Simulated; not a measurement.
## Two states of GdIr$_{2}$

```
Gd Ir
1.0
     0.00000    3.76208    3.76208
     3.76208    0.00000    3.76208
     3.76208    3.76208    0.00000
Gd Ir
2 4
Cartesian
  0.0000 0.0000 0.0000
  1.8810 1.8810 1.8810
  4.7026 4.7026 4.7026
  4.7026 2.8216 2.8216
  2.8216 2.8216 4.7026
  2.8216 4.7026 2.8216
```

The numbers come from plane-wave PAW DFT: r2SCAN, with U_eff = 7.05 eV on Gd f, U_eff = 1.17 eV on Ir d (all-electron-ortho-atomic projectors), 500 eV, 6×6×6 Γ-centred k points, fermi-dirac occupations (width 0.1 eV). Nothing was relaxed.

State A: Gd1 up, Gd2 up (collinear spin). State B: Gd1 up, Gd2 down (collinear spin).

**Question.** Which state is lower, and how do they differ?

**Answer.** State A is lower by 9.8 meV an atom at zero smearing.

| state | free energy (meV/atom) | largest moment in a small sphere (μB) | net moment (μB/cell) | gap on mesh (eV) | pressure (GPa) | largest force (eV/Å) |
| --- | --- | --- | --- | --- | --- | --- |
| A | 0.0 | 7.18 | 14.06 | metal | 4.9 | 0.00 |
| B | 9.8 | 7.12 | 0.00 | metal | 4.9 | 0.00 |

Origin: a database entry at a rescaled volume.

Of two timed runs behind this (inputs of 6 atoms), the shorter took 1.9 min of wall time and the longer 3.9 min, on one thread (processor not recorded). The program was a development build.
